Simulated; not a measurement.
Computed with DFT PBE, scalar-relativistic, plane waves, PAW. Settings: cutoff 420 eV, Γ-centred meshes spaced at most about 0.3 Å⁻¹, and about 0.25 Å⁻¹ or finer for metals (2π included), Gaussian smearing. No spin polarisation.

Temperature and zero-point effects are left out.

Task: Order these relaxed structures of ZrSnTe by energy, lowest first, with the energy over the lowest of them.
A.

```
Zr Sn Te
1.0
     4.03372    0.00000    0.00000
     0.00000    4.03372    0.00000
     0.00000    0.00000    5.88983
Zr Sn Te
1 1 1
Direct
  0.00000 0.00000 0.50000
  0.00000 0.00000 0.00000
  0.50000 0.50000 0.50000
```

B.

```
Zr Sn Te
1.0
     3.57148    0.00000    0.00000
     0.00000    3.57148    0.00000
     0.00000    0.00000    6.44289
Zr Sn Te
1 1 1
Direct
  0.00000 0.00000 0.47043
  0.50000 0.50000 0.75953
  0.50000 0.50000 0.22613
```

Result: B (0 meV/atom), A (334 meV/atom). Forms: B P4mm; A P4/mmm. Counting Te atoms around Sn and Zr (those within 1.25 times the shortest such distance or 1.15 times the sum of covalent radii, 1.27 where that leaves under three; a plus sign parts nearer from farther groups; the shortest distance is added where it exceeds 1.18 times the sum of covalent radii): B has Zr 4, Sn 1+1; A has Zr 4, Sn 8 from 4.1 Å. Both come from invented guesses. The lowest form computed isn't among them: it has space group P4/nmm (No. 129), 24.7 Å³/atom, is reached from a Materials Project cell and lies 242 meV/atom below the best shown.

Spin–orbit coupling, which can matter for Te, is left out. Cells relaxed within their symmetry can be saddle points. Some structure types and database cells were kept out of the candidates from the start, so a known form may be missing.
